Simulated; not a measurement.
HgS:

```
Hg S
1.0
     0.00000    2.92585    2.92585
     2.92585    0.00000    2.92585
     2.92585    2.92585    0.00000
Hg S
1 1
Direct
  0.00000 0.00000 0.00000
  0.75000 0.75000 0.75000
```

Measurements of this composition are mostly on another form, of space group No. 152.

```yaml
Program: an electronic-structure code
Task: relaxation of cell and atoms
Functional: B3LYP
Potentials_or_basis: built-in PAW
Cutoff: "420 eV (not typed: the program's choice for these potentials)"
k_mesh: 4 × 4 × 4
Occupations: fermi-dirac, width 0.05 eV
Spin: no spin polarisation
```

At the start: volume 25.05 Å³/atom.

Where does the relaxation end?

It ends after 4 steps and the volume is 27.61 Å³/atom (+10.2 %); space group F-43m (No. 216, to 0.05 Å).

The path:
```
step  energy change (eV)  largest force (eV/Å)  volume (Å³)
   1              0.0000                0.0000        50.09
   2             -0.0876                0.0000        55.38
   3             -0.0877                0.0000        55.23
   4             -0.0893                0.0000        55.23
```

Final structure:
```
Hg S
1.0
     0.00000    3.02253    3.02253
     3.02253    0.00000    3.02253
     3.02253    3.02253    0.00000
Hg S
1 1
Direct
  0.00000 0.00000 0.00000
  0.75000 0.75000 0.75000
```

Caveat: the k mesh is coarse (spacing up to 0.46 Å⁻¹), so the values aren't converged, least of all with exact exchange; the plane-wave basis is chosen anew once the cell has moved, so the energies of steps on either side of that aren't comparable; the volume moved by +10 % from the deposited cell, more than functionals usually miss; the PAW data sets come from PBE, with cores solved anew for the run's functional, which leaves a small shift of forces and pressure.

The B3LYP cell relaxation behind this (2 atoms in its input) took 26 s (wall time) on 2 threads of Arm Neoverse V2, with a peak memory of 0.71 GiB. The command was `dft run input.yaml --threads 2 --pin off --max-ram 5632MiB --backend cpu --events-out ev --progress --plain --runs-dir out`. The host was shared with other jobs. The program was a development build.
